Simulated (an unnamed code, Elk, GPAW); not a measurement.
**One calculation of HfN, 3 ways**

```
CELL_PARAMETERS angstrom
0.00000 2.45482 2.45482
2.45482 0.00000 2.45482
2.45482 2.45482 0.00000
ATOMIC_POSITIONS crystal
Hf 0.00000 0.00000 0.00000
N 0.25000 0.25000 0.25000
```

The cell comes from a database or a generator and needn't be the stable form of this composition.

Alike in all runs: task equation of state; functional PBEsol; k mesh 9 × 9 × 9; occupations fermi-dirac, width 0.05 eV; no spin polarisation; no spin-orbit coupling.

```tsv
program and potentials	plane-wave cutoff (eV)	notes	equilibrium volume (Å³/atom)	bulk modulus (GPa)
Elk, all-electron APW+lo, large basis	-	-	14.41	201.2
GPAW, PAW data sets generated for this functional	800	-	14.51	204.2
unnamed code, all-electron LAPW, scalar-relativistic	-	-	14.41	201.2
```

The equilibrium volume spans 14.41 (Elk, all-electron APW+lo, large basis) to 14.51 Å³/atom (GPAW, PAW data sets generated for this functional), with all-electron results at 14.41. The bulk modulus spans 201.2 (Elk, all-electron APW+lo, large basis) to 204.2 GPa (GPAW, PAW data sets generated for this functional), with all-electron results at 201.2.

The functional is the same throughout but for its coding, so the spread measures potentials, basis and numerics; runs on potential files found faulty are left out.

Wall-clock times with 2 atoms in the input: PBEsol equation of state in the unnamed code, 3.1 min on one thread of Arm Neoverse V1. The times give a sense of scale. The hosts were shared, so the times are rough. The unnamed code was a development build.
